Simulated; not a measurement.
# Rb2O: equal strain of all cell vectors

An exercise on one series of results from a longer session: the logs are not shown, and one member is left open.

Program: an electronic-structure code. Level of theory: DFT PBEsol, scalar-relativistic, plane waves, PAW. These are calculated values, not measurements.

2 further runs of the same task are left out: 2 set aside as unsound or not needed.

## The system as given

It takes space group Fm-3m (No. 225, cubic). Conventional cell: a = 6.693 Å, b = 6.693 Å, c = 6.693 Å, α = 90.00°, β = 90.00°, γ = 90.00°. Around Rb (site symmetry -43m) lie 4 O at 2.90 Å. O (site symmetry m-3m) is surrounded by 8 Rb at 2.90 Å.

As a file:

```cif
data_structure
_symmetry_space_group_name_H-M 'Fm-3m'
_symmetry_Int_Tables_number 225
_cell_length_a 6.6925
_cell_length_b 6.6925
_cell_length_c 6.6925
_cell_angle_alpha 90.000
_cell_angle_beta 90.000
_cell_angle_gamma 90.000
_cell_volume 299.76
loop_
_atom_site_label
_atom_site_type_symbol
_atom_site_symmetry_multiplicity
_atom_site_Wyckoff_symbol
_atom_site_fract_x
_atom_site_fract_y
_atom_site_fract_z
_atom_site_occupancy
Rb1 Rb 8 c 0.75000 0.75000 0.25000 1
O1 O 4 a 0.00000 0.00000 0.00000 1
```

The unstrained cell comes from an earlier run at this level (6 atoms, E(σ→0) -13990.3344 eV, gap 1.48 eV over the zone).

Set-up of the first run:

input.yaml

```yaml
crystal:
  lattice:
    - [3.2960610688, 3.2960610688, 0.0]
    - [-3.2960610688, 3.2960610688, 0.0]
    - [0.0, 0.0, 6.5921221375]
  atoms:
    - { symbol: Rb, position: [0.0, 0.5, 0.75] }
    - { symbol: Rb, position: [0.5, 0.0, 0.75] }
    - { symbol: Rb, position: [0.5, 0.0, 0.25] }
    - { symbol: Rb, position: [0.0, 0.5, 0.25] }
    - { symbol: O, position: [0.0, 0.0, 0.0] }
    - { symbol: O, position: [0.5, 0.5, 0.5] }
basis:
  ecutwfc: 420
kpoints:
  mp_grid: { grid: [6, 6, 4] }
hamiltonian:
  xc: pbesol
scf:
  occupations: { method: gaussian, width: 0.02 }
output:
  forces: true
  stress: true
  eigenvalues: true
```

Steps of the session up to this table: Strain -1.5 %; The gap over the whole zone at -1.5 %; Strain +1.5 %; Seeking the band edges at +1.5 %; The cell strained by -3.0 %; Band edges over the zone at -3.0 %; At +3.0 %; Band edges over the zone at +3.0 %; The cell strained by -4.5 %; Band edges over the zone at -4.5 %; At +4.5 %; Band edges over the zone at +4.5 %.

One table of the session follows, with a row left open; its other results are not shown here.

It belongs to the step «Energy, stress and gap against strain». Lengths are those of the vectors of the cell that was run; stresses in GPa:

| strain (%) | ΔE (meV/atom) | a (Å) | b (Å) | c (Å) | gap (eV) |
| --- | --- | --- | --- | --- | --- |
| -4.5 | 44.6 | 4.519 | 4.519 | 6.391 | 1.95 |
| -3.0 | 18.5 | 4.590 | 4.590 | 6.492 | 1.78 |
| -1.5 | 4.2 | 4.661 | 4.661 | 6.592 | 1.63 |
| +0.0 | 0.0 | 4.732 | 4.732 | 6.693 | 1.48 |
| +1.5 | 4.3 | 4.803 | 4.803 | 6.793 | 1.34 |
| +3.0 | ? | ? | ? | ? | ? |
| +4.5 | 33.3 | 4.945 | 4.945 | 6.994 | 1.10 |

Q: Estimate the row for strain (%) = +3.0 from the others.

Worked estimate for «ΔE (meV/atom)». A straight line through the neighbours (1.5, 4.3) and (4.5, 33.3) gives 4.3 + (33.3 − 4.3) × (3.0 − 1.5) / (4.5 − 1.5) = 18.8; a parabola fitted to 3 rows on both sides gives 15.4.

As computed: ΔE (meV/atom): 15.8; a (Å): 4.874; b (Å): 4.874; c (Å): 6.893; gap (eV): 1.22. In «ΔE (meV/atom)» the line misses by +3.0 and the parabola by -0.4.

ΔE is over the unstrained cell. Stress in GPa, positive in compression, on the Cartesian axes of the input. Gaps are Kohn-Sham gaps over the whole zone.

Caveats from the session: The gap runs from 1.95 eV at -4.5 % through 1.48 to 1.10 eV at +4.5 %.

Timing: 15 timed runs behind this (inputs of 3 to 6 atoms) needed 7.6 to 30 s of wall time each (median 11 s), on one thread (processor not recorded). Of these: PBEsol single point (7 runs, 6 atoms), 7.6 to 11 s each; PBEsol cell relaxation (3 atoms), 11 s. Each time covers all that its run computed. The program was a development build.
